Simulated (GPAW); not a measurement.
CuI:

```xyz
4
Lattice="4.3100 0.0000 0.0000 -2.1550 3.7326 0.0000 0.0000 0.0000 7.0900" Properties=species:S:1:pos:R:3 pbc="T T T"
I     2.1550    1.2442    6.2747
I     0.0000    2.4884    2.7296
Cu    2.1550    1.2442    3.5450
Cu    0.0000    2.4884    0.0000
```

Measurements of this composition are mostly on another form, of space group No. 216.

Base run:

| Item | Value |
| --- | --- |
| Program | GPAW 26.7.0 |
| Functional | PBEsol |
| Potentials or basis | PAW data sets generated in the run's folder for this functional |
| Cutoff | 600 eV |
| Basis | pw |
| k mesh | 6 × 6 × 4 |
| Occupations | fermi-dirac, width 0.05 eV |
| Spin | no spin polarisation |
| Hubbard terms | Cu d U = 4 eV |

Its results: band gap on the k mesh 1.62 eV, direct; pressure -1.7 GPa; largest force 0.157 eV/Å.

**Question.** After a change of settings the same cell gave: band gap on the k mesh 1.47 eV, direct; pressure -1.9 GPa; largest force 0.155 eV/Å. Which change was it?
A. hubbard terms from Cu d U = 4 eV to Cu d U = 3 eV
B. hubbard terms from Cu d U = 4 eV to none
C. cutoff from 600 eV to 450 eV; k mesh from 6 × 6 × 4 to 6 × 6 × 3; hubbard terms from Cu d U = 4 eV to none
D. hubbard terms from Cu d U = 4 eV to Cu d U = 2 eV

**Answer.** A.

Caveats: with these Cu and Au data sets, volumes or pressures lay over 1.5 % or 2 GPa off other programs in two to four cells of ten; spin-orbit coupling is left out, which moves the levels of the heavy elements.

Wall times with 4 atoms in the input: PBEsol single point, 35 s on one thread of Arm Neoverse V2; PBEsol+U band structure (5 runs), 3.6 to 3.7 min each on one thread of Intel Xeon Platinum 8259CL (Skylake/Cascade Lake); PBEsol band structure, 3.7 min on one thread of Intel Xeon Platinum 8259CL (Skylake/Cascade Lake). Each time covers all that its run computed. The hosts were shared, so the times are rough.
